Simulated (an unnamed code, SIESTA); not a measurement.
This is a calculation of ZrTiN2 for SIESTA 5.4.2. Atoms were shifted at random by some hundredths of an Å from the given cell, which wasn't relaxed again for these runs. The cell comes from a database or a generator and needn't be the stable form of this composition.

Contents of ZrTiN2.fdf:

```
SystemName                      ZrTiN2
SystemLabel                     ZrTiN2
NumberOfSpecies                 3
NumberOfAtoms                   4
%block ChemicalSpeciesLabel
  1  40 Zr
  2  22 Ti
  3   7 N
%endblock ChemicalSpeciesLabel

LatticeConstant                 1.0 Ang
%block LatticeVectors
     3.1587430000     0.0000000000     0.0000000000
     0.0000000000     3.1587430000     0.0000000000
     0.0000000000     0.0000000000     4.4596630000
%endblock LatticeVectors
AtomicCoordinatesFormat         Fractional
%block AtomicCoordinatesAndAtomicSpecies
    -0.0058460000     0.0037690000     0.0092090000  1  Zr
     0.5014910000     0.4970720000     0.4990840000  2  Ti
     0.5068520000     0.5023060000    -0.0052260000  3  N
     0.0150660000    -0.0061140000     0.5139300000  3  N
%endblock AtomicCoordinatesAndAtomicSpecies

%block kgrid.MonkhorstPack
    8   0   0  0.0
    0   8   0  0.0
    0   0   6  0.0
%endblock kgrid.MonkhorstPack
XC.Functional                   GGA
XC.Authors                      PBEsol
PAO.BasisSize                   DZP
PAO.EnergyShift                 0.003 Ry
Mesh.Cutoff                     800 Ry
OccupationFunction              FD
ElectronicTemperature           0.05 eV
MaxSCFIterations                120
SCF.MustConverge                false
SCF.Mixer.Method                Pulay
SCF.Mixer.Weight                0.25
SCF.Mixer.History               8
SCF.DM.Tolerance                5.0e-05
SCF.H.Tolerance                 1.0e-03 eV
WriteForces                     true
Charge.Mulliken                 end
%block PAO.Basis
  Zr 5
  n=4 0 2
    3.497 0.000
  n=5 0 2
    8.986 0.000
  n=4 1 2
    4.065 0.000
  n=5 1 1
    8.986
  n=4 2 2
    7.326 0.000
  Ti 5
  n=3 0 2
    3.151 0.000
  n=4 0 2
    8.703 0.000
  n=3 1 2
    3.568 0.000
  n=4 1 1
    8.703
  n=3 2 2
    6.267 0.000
%endblock PAO.Basis
```

Potentials or basis: PseudoDojo 0.4 standard (PBEsol files), converted to PSML, two zetas on semicore shells, DZP (energy shift 0.003 Ry; two zetas on semicore shells).

Run with:

```bash
$ siesta ZrTiN2.fdf > ZrTiN2.out 2>&1
```

Set up the same calculation for the unnamed code. Potentials or basis there: all-electron LAPW, scalar-relativistic.

As run (cutoffs and basis follow the program's own potentials, and thresholds, step limits or extra output files can differ):

File input.yaml:

```yaml
crystal:
  lattice:
    - [3.158743, 0.0, 0.0]
    - [0.0, 3.158743, 0.0]
    - [0.0, 0.0, 4.459663]
  atoms:
    - { symbol: Zr, position: [-0.005846, 0.003769, 0.009209] }
    - { symbol: Ti, position: [0.501491, 0.497072, 0.499084] }
    - { symbol: "N", position: [0.506852, 0.502306, -0.005226] }
    - { symbol: "N", position: [0.015066, -0.006114, 0.51393] }
kpoints:
  mp_grid: { grid: [8, 8, 6] }
scf:
  occupations: { method: fermi_dirac, width: 0.05 }
hamiltonian:
  xc: pbesol
  pseudopotentials: { kind: all_electron, lapw: { basis_error: 0.001 } }
output:
  forces: true
  stress: true
  eigenvalues: true
  populations: true
```

Potentials or basis: all-electron LAPW, scalar-relativistic.

Command:

```bash
$ dft run input.yaml --threads 2 --pin off --max-ram 8192MiB --backend cpu --events-out ev --progress --plain --runs-dir out
```

Both were run:

|  | SIESTA | unnamed code |
| --- | --- | --- |
| Pressure | -6.1 GPa | -9.7 GPa |
| Largest force | 0.730 eV/Å | 0.698 eV/Å |

Where the unnamed code's input types no cutoff or centring, it takes its own default and a Γ-centred mesh.

The two runs disagree by more than potentials and bases usually give (in gap, levels, pressure or energy); the cause wasn't traced.

Pressure is positive in compression.

Wall time of the runs with 4 atoms in the input: PBEsol single point in the unnamed code, 1.8 min on 2 threads of Arm Neoverse V2. The hosts were shared, so the times are rough. The unnamed code was a development build.
